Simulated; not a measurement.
Crystal: EuCo2As2.

```xyz
5
Lattice="-2.0119 2.0119 5.2085 2.0119 -2.0119 5.2085 2.0119 2.0119 -5.2085" Properties=species:S:1:pos:R:3 pbc="T T T"
Eu    0.0000    0.0000    0.0000
As    0.0000    0.0000    6.6661
As    0.0000    0.0000    3.7508
Co    2.0119    0.0000    2.6042
Co    0.0000    2.0119    2.6042
```

The cell is a database's computed one.

Base run:

```yaml
Program: an electronic-structure code
Functional: PBE
Potentials_or_basis: built-in PAW
Cutoff: "420 eV (not typed: the program's choice for these potentials)"
k_mesh: 9 × 9 × 9
Occupations: fermi-dirac, width 0.05 eV
Spin: no spin polarisation
```

Its results: band gap on the k mesh none (metal or under the smearing width); pressure -2.7 GPa; largest force 0.615 eV/Å.

The run is repeated on the same cell with these changes: spin from no spin polarisation to collinear spin, antiferromagnetic start. What comes out?

Band gap on the k mesh none (metal or under the smearing width); pressure 1.5 GPa; net moment 8.40 μB per cell; site moments Eu +6.71; As -0.00; Co +0.73 μB; largest force 0.421 eV/Å.

Caveats: without U or exact exchange the f levels are misplaced, which can close gaps and shift moments and volumes; spin-orbit coupling is left out, which moves the levels of the heavy elements (some runs); the starting moments weren't kept (some runs).

Cost: of two timed runs behind this (PBE single point; inputs of 5 atoms), the shorter took 23 s of wall time and the longer 3.3 min, on 2 threads of Arm Neoverse V1. Launch command: `dft run input.yaml --threads 2 --pin off --max-ram 5632MiB --backend cpu --events-out ev --progress --plain --runs-dir out`. The hosts were shared with other jobs. The program was a development build.
